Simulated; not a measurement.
# Calculated with an electronic-structure code: SiO$_{2}$, settings compared

Run with:

```bash
dft run input.yaml --threads 1 --pin off --max-ram 2560MiB --backend cpu --events-out ev --progress --plain --runs-dir out
```

input.yaml:

```yaml
crystal:
  lattice:
    - [4.87703449, 0.0, 0.0]
    - [-2.43851724, 4.22363807, 0.0]
    - [0.0, 0.0, 5.36644438]
  atoms:
    - { symbol: Si, position: [0.5303, 0.0, 0.33333] }
    - { symbol: Si, position: [0.0, 0.5303, 0.66666] }
    - { symbol: Si, position: [0.4697, 0.4697, 0.0] }
    - { symbol: O, position: [0.1462, 0.4142, 0.881] }
    - { symbol: O, position: [0.5858, 0.732, 0.21433] }
    - { symbol: O, position: [0.268, 0.8538, 0.54767] }
    - { symbol: O, position: [0.4142, 0.1462, 0.119] }
    - { symbol: O, position: [0.732, 0.5858, 0.78567] }
    - { symbol: O, position: [0.8538, 0.268, 0.45233] }
  symmetry: { tolerance: 0.0003 }
kpoints:
  mp_grid: { grid: [4, 4, 4], shift: [0, 0, 0] }
magnetization:
  spin_polarized: false
scf:
  occupations: { method: fermi_dirac, width: 0.0205 }
hamiltonian:
  pseudopotentials: { kind: paw }
  xc: r2scan
basis:
  ecutwfc: 500
output:
  forces: true
  stress: true
  eigenvalues: true
```

Origin of the cell: a database entry, scaled a little.

Output of this run (shortened):

```
SCF iter   1: F=—  HF=-5339.951408 eV  Δρ=6.97e-3  dr2=5.31e-2  dr2_τ=8.53e-1  defer=1
SCF iter   2: F=—  HF=-5340.218530 eV  Δρ=4.73e-3  dr2=1.72e-2  dr2_τ=1.19e-3  defer=30
SCF iter   3: F=—  HF=-5340.215784 eV  Δρ=5.22e-4  dr2=1.49e-4  dr2_τ=1.39e-4  defer=17
SCF iter   4: F=—  HF=-5340.215874 eV  Δρ=2.05e-4  dr2=2.12e-5  dr2_τ=2.01e-6  defer=17
SCF iter   5: F=—  HF=-5340.215880 eV  Δρ=7.46e-5  dr2=5.77e-6  dr2_τ=3.16e-7  defer=17
SCF iter   6: F=—  HF=-5340.215881 eV  Δρ=3.80e-5  dr2=1.55e-6  dr2_τ=2.60e-8  defer=17
SCF iter   7: F=-5340.215881 eV  HF=-5340.215881 eV  Δρ=5.92e-6  dr2=3.64e-8  dr2_τ=1.18e-9
SCF 1 converged in 7 iterations: F = -5340.215881 eV  dr2 = 3.64e-8
SCF converged after 7 iterations
Free energy (F): -5340.215881 eV
Harris-Foulkes:  -5340.215881 eV  (|F-HF|=3.98e-9)
Internal energy: -5340.215881 eV  (E = F + TS)
E sigma→0 (E₀):  -5340.215881 eV
Fermi energy:    5.699640 eV
--- Per-component energies (eV) ---
  E_band       = -234.094470
  E_kinetic    = 1222.018850
  E_local      = -2944.544148  (includes V_loc(G=0)·N_el)
  E_nonlocal   = 356.057382
  E_hartree    = 1059.714290
  E_xc         = -602.227583
  E_vxc        = -796.959012  (∫ρ·V_xc dr)
  E_paw        = -2526.830876  (= ΣΔE_a)
  E_vpaw       = -239.972121  (= ΣTr[D̂ρ^β])
  E_aug_tail   = 0.006365  (compensation charges beyond the density's cutoff)
  E_vtau       = 49.874113  (kinetic-family band-sum trace: ∫τ·v_τ [+ j·A + Jᵃ·Aᵃ] dr)
  E_ewald      = -1903.989217
  E_core_change = -0.420944  (= ΣΔE_core)
  E_smearing   = -0.000000  (= −TS)
  Σ components = -5340.215881   (vs F -5340.215881, Δ=0.00e0)
--- Forces (eV/Å), atoms counted from 1 ---
  atom   1  Si     0.009786    -0.000000     0.000000
  atom   2  Si    -0.004893     0.008475     0.000000
[… 2 lines left out …]
  atom   5  O      0.360528    -0.016292     0.190574
  atom   6  O     -0.166154     0.320373     0.190574
  atom   7  O     -0.166154    -0.320373    -0.190574
  atom   8  O     -0.194374     0.304080    -0.190574
  atom   9  O      0.360528     0.016292    -0.190574
  max |Σ_I F_I| component: 9.02e-17 eV/Å
--- Stress (GPa, compression-positive) ---
        6.755856      -0.000000       0.000000
       -0.000000       6.755856       0.000000
        0.000000       0.000000       6.850656
  P = ⅓ Tr σ = 6.7875 GPa (67.875 kbar)
```

The same input was run again with these changes:

1. `basis.ecutwfc` 500 → "550 eV"; `scf.convergence.dr2_threshold` default → 1.0e-08
2. `scf.n_extra_bands` default → 2; `total_charge` default → 1
3. `scf.occupations.width` 0.0205 → default; `scf.occupations.method` fermi_dirac → tetrahedron
4. `scf.occupations.method` fermi_dirac → gaussian; `scf.occupations.width` 0.0205 → 0.1; `scf.mixing.algorithm` default → broyden; `scf.mixing.beta` default → 0.9

```tsv
run	end	SCF iterations	P (GPa)	max force component (eV/Å)	moment (μB)	ΔE(σ→0) (meV/atom)
base	converged	7	6.79	0.361	–	0
1	converged	8	6.78	0.360	–	-1.08
2	converged	7	–	0.410	–	–
3	converged	7	6.79	0.361	–	0.00
4	converged	7	6.79	0.360	–	0.00
```

Energies are compared only where functional, datasets, charge and starting cell are the same.

Run 2: charged cell with a uniform background, whose pressure depends on convention; no moments, though an odd count or open d shells may carry them; the k mesh is coarse if the cell is a metal.
Run 3: forces and stress under tetrahedra may miss the slope of the energy.

The base run ran for 10 s on 1 thread of Arm Neoverse V2, with other jobs on the host, peak memory 0.51 GiB, from the program's own first density.
